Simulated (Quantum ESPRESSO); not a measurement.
A calculation with Quantum ESPRESSO 7.5 of TmSb (ASE script, structure from a POSCAR):

The input run.py:

```python
import numpy as np
from ase.calculators.espresso import Espresso, EspressoProfile
from ase.io import read

atoms = read('POSCAR')
atoms.set_initial_magnetic_moments([2.0, 0.0])

input_data = {
    'control': {'calculation': 'scf', 'prefix': 'pwscf', 'outdir': './tmp', 'tprnfor': True, 'tstress': True, 'disk_io': 'nowf'},
    'system': {'ecutwfc': 55.0, 'ecutrho': 440.0, 'nbnd': 30, 'input_dft': 'pbesol', 'occupations': 'smearing', 'smearing': 'fd', 'degauss': 0.00367493, 'nspin': 2},
    'electrons': {'conv_thr': 4e-10, 'electron_maxstep': 120, 'mixing_beta': 0.3},
}
pseudopotentials = {'Tm': 'Tm.paw.z_23.atompaw.wentzcovitch.v1.2.upf', 'Sb': 'sb_pbe_v1.4.uspp.F.UPF'}
profile = EspressoProfile(command='mpirun -n 2 pw.x -nk 2', pseudo_dir='pseudo')
dft = Espresso(profile=profile, input_data=input_data, pseudopotentials=pseudopotentials, kpts=(8, 8, 8), koffset=(0, 0, 0))
atoms.calc = dft

print(f'energy {atoms.get_potential_energy():.8f} eV')
print('forces (eV/A)')
print(np.round(atoms.get_forces(), 6))
print('stress (eV/A^3, Voigt)')
print(np.round(atoms.get_stress(), 8))
print(f'Fermi level {dft.get_fermi_level():.4f} eV')
```

The input POSCAR:

```
TmSb
1.0
    0.0000000000      3.0527000000      3.0527000000
    3.0527000000      0.0000000000      3.0527000000
    3.0527000000      3.0527000000      0.0000000000
Tm Sb
1 1
Direct
    0.5000000000      0.5000000000      0.5000000000
    0.0000000000      0.0000000000      0.0000000000
```

Potentials or basis: SSSP 1.3 efficiency PBE.

Run with:

```console
$ OMP_NUM_THREADS=1 python run.py
```

Question: Write the same calculation in another form: native input, structure typed inline.

Answer: As run:

pw.in

```
&CONTROL
  calculation = 'scf'
  prefix = 'pwscf'
  outdir = './tmp'
  pseudo_dir = './pseudo'
  tprnfor = .true.
  tstress = .true.
  disk_io = 'low'
/
&SYSTEM
  ibrav = 0
  nat = 2
  ntyp = 2
  ecutwfc = 55
  ecutrho = 440
  nbnd = 30
  input_dft = 'pbesol'
  occupations = 'smearing'
  smearing = 'fd'
  degauss = 0.00367493
  nspin = 2
  starting_magnetization(1) = 0.087
  starting_magnetization(2) = 0
/
&ELECTRONS
  conv_thr = 4d-10
  electron_maxstep = 120
  mixing_beta = 0.3
/
ATOMIC_SPECIES
Tm   168.9342 Tm.paw.z_23.atompaw.wentzcovitch.v1.2.upf
Sb   121.7600 sb_pbe_v1.4.uspp.F.UPF
CELL_PARAMETERS angstrom
   0.0000000000    3.0527000000    3.0527000000
   3.0527000000    0.0000000000    3.0527000000
   3.0527000000    3.0527000000    0.0000000000
ATOMIC_POSITIONS crystal
Tm     0.5000000000    0.5000000000    0.5000000000
Sb     0.0000000000    0.0000000000    0.0000000000
K_POINTS automatic
8 8 8 0 0 0
```

The input pp_density.in:

```
&INPUTPP
  prefix = 'pwscf'
  outdir = './tmp'
  filplot = 'density.dat'
  plot_num = 0
/
&PLOT
  nfile = 1
  filepp(1) = 'density.dat'
  iflag = 3
  output_format = 6
  fileout = 'density.cube'
/
```

Contents of pp_potential.in:

```
&INPUTPP
  prefix = 'pwscf'
  outdir = './tmp'
  filplot = 'potential.dat'
  plot_num = 11
/
&PLOT
  nfile = 1
  filepp(1) = 'potential.dat'
  iflag = 3
  output_format = 6
  fileout = 'potential.cube'
/
```

Contents of pp_spin.in:

```
&INPUTPP
  prefix = 'pwscf'
  outdir = './tmp'
  filplot = 'spin.dat'
  plot_num = 6
/
&PLOT
  nfile = 1
  filepp(1) = 'spin.dat'
  iflag = 3
  output_format = 6
  fileout = 'spin.cube'
/
```

Potentials or basis: SSSP 1.3 efficiency PBE.

Command:

```console
$ OMP_NUM_THREADS=1 mpirun -n 2 pw.x -nk 2 -in pw.in > pw.out
$ OMP_NUM_THREADS=1 mpirun -n 1 pp.x -in pp_density.in > pp_density.out
$ OMP_NUM_THREADS=1 mpirun -n 1 pp.x -in pp_potential.in > pp_potential.out
$ OMP_NUM_THREADS=1 mpirun -n 1 pp.x -in pp_spin.in > pp_spin.out
```

Both were run:

|  | ASE script, structure from a POSCAR | native input, structure typed inline |
| --- | --- | --- |
| Pressure | 0.1 GPa | 0.1 GPa |
| Band gap on the k mesh | none (metal or under the smearing width) | none (metal or under the smearing width) |
| Net moment | 1.54 μB per cell | 1.54 μB per cell |
| Absolute moment | 1.55 μB per cell | 1.55 μB per cell |
| Site moments | Tm +1.48; Sb +0.03 μB | Tm +1.48; Sb +0.03 μB |
| Valence electrons inside the program's atomic spheres | Tm 20.96; Sb 13.25 | Tm 20.96; Sb 13.25 |

Keys that steer only the numerical path or the files written may differ.

Caveat: the potentials were made for another functional, which shifts forces and pressure; the magnetic or orbital state may not be the lowest; spin-orbit coupling is left out, which moves the levels of the heavy elements; without U or exact exchange the f levels are misplaced, which can close gaps and shift moments and volumes.

Of two timed runs behind this (PBEsol single point; inputs of 2 atoms), the shorter needed 3.5 min of wall time and the longer 3.8 min, on 2 MPI ranks of Arm Neoverse V2. The hosts were shared with other jobs, which can slow a run.
